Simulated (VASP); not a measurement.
The system is HfS2.

```
Hf S
1.0
     3.63966    0.00000    0.00000
    -1.81983    3.15204    0.00000
     0.00000    0.00000    6.05556
Hf S
1 2
Direct
  0.00000 0.00000 0.00000
  0.33333 0.66667 0.23605
  0.66667 0.33333 0.76395
```

The cell is a database's computed one.

```yaml
Program: VASP 6.6.1
Task: relaxation of cell and atoms
Functional: PBE
Potentials_or_basis: VASP PAW PBE potentials, release 64 (Hf_sv_GW, S_GW)
Cutoff: 680 eV
k_mesh: 8 × 8 × 5
Occupations: fermi-dirac, width 0.05 eV
Spin: no spin polarisation
```

At the start: pressure 1.8 GPa; volume 23.16 Å³/atom.

**Question.** How do energy, volume and symmetry change on relaxing?

**Answer.** Over 42 steps the energy falls by 7.4 meV/atom and the volume is 25.52 Å³/atom (+10.2 %); space group P-3m1 (No. 164, to 0.05 Å).

The path:
```csv
step,energy change (eV),largest force (eV/Å),pressure (GPa),volume (Å³)
1,0.0000,0.2110,1.79,69.47
3,-0.0080,0.0797,0.53,70.63
5,-0.0075,0.0910,-0.27,70.79
7,-0.0076,0.0665,-0.06,70.67
9,-0.0106,0.1270,0.05,71.04
11,-0.0133,0.0140,0.52,71.41
13,-0.0139,0.0607,0.93,71.65
15,-0.0153,0.0603,0.75,72.08
17,-0.0188,0.0566,0.20,74.04
19,-0.0188,0.0601,0.05,74.86
21,-0.0187,0.0637,-0.05,75.03
23,-0.0195,0.0473,-0.10,75.15
25,-0.0212,0.1126,-0.53,76.92
27,-0.0222,0.0186,0.04,76.40
29,-0.0222,0.0223,-0.01,76.41
31,-0.0222,0.0221,0.02,76.41
33,-0.0222,0.0018,0.07,76.47
35,-0.0220,0.0340,-0.26,76.82
37,-0.0222,0.0116,-0.06,76.59
39,-0.0222,0.0094,-0.07,76.57
41,-0.0222,0.0022,0.08,76.54
42,-0.0222,0.0052,0.00,76.55
```

Final structure:
```
CELL_PARAMETERS angstrom
3.65136 0.00000 0.00000
-1.82568 3.16217 0.00000
0.00000 0.00000 6.63004
ATOMIC_POSITIONS crystal
Hf 0.00000 0.00000 0.00000
S 0.33333 0.66667 0.21810
S 0.66667 0.33333 0.78190
```

Caveat: this functional lacks dispersion, which binds the layers, so the pressure and a relaxed spacing across them are unreliable.

Run time: the PBE cell relaxation behind this (3 atoms in its input) took 20 min on one MPI rank of Intel Xeon Platinum 8375C (Ice Lake). Command: `mpirun -np 1 vasp_std > vasp.out`. The host was shared with other jobs, which can slow a run.
